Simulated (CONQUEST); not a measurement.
The system is ScAs.

```xyz
4
Lattice="3.8636 0.0000 0.0000 0.0000 3.8636 0.0000 0.0000 0.0000 5.4640" Properties=species:S:1:pos:R:3 pbc="T T T"
As    0.0000    0.0000    2.7320
As    1.9318    1.9318    0.0000
Sc    0.0000    0.0000    0.0000
Sc    1.9318    1.9318    2.7320
```

| Property | Result |
| --- | --- |
| Program | CONQUEST 1.3 |
| Task | single point |
| Functional | PBE |
| Potentials or basis | PseudoDojo NC PBE, DZP, grid cutoff 150 Ha |
| k mesh | 7 × 7 × 5 |
| Occupations | fermi-dirac, width 0.05 eV |
| Spin | no spin polarisation |

On this cell: pressure 1.5 GPa; largest force zero by symmetry; band gap on the k mesh none (metal or under the smearing width).

The same run follows on a disturbed copy (atoms moved at random, drawn with an rms of 0.05 Å):

```
CELL_PARAMETERS angstrom
3.86363 0.00000 0.00000
0.00000 3.86363 0.00000
0.00000 0.00000 5.46400
ATOMIC_POSITIONS crystal
As 0.49629 0.49252 0.99490
As 0.99629 0.99252 0.49490
Sc 0.49652 0.51229 0.50411
Sc 0.99652 0.01229 0.00411
```

Problem. What does the disturbed cell give?

Solution. The energy (extrapolated to zero smearing) moves by +12.4 meV/atom; pressure 1.8 GPa; largest force 0.544 eV/Å; band gap on the k mesh none (metal or under the smearing width).

Forces in eV/Å, atoms in the order of the input:
```
As   0.005  0.452  0.303
As   0.005  0.452  0.303
Sc  -0.009 -0.452 -0.284
Sc  -0.009 -0.452 -0.284
```

The forces don't sum to zero, so they hold noise of the program's grid.

Caveats: the basis of atomic orbitals isn't converged, which shifts pressures, moduli and gaps; the box holds several primitive cells, so bands are folded and the points are those of the box's own zone (some runs); the run breaks the cell's symmetry a little (some runs).

Of two timed runs behind this (PBE single point), the shorter needed 95 s of wall time and the longer 96 s, on one thread of Intel Xeon Platinum 8488C (Sapphire Rapids). Launch command: `OMP_NUM_THREADS=1 Conquest`. The hosts were shared with other jobs.
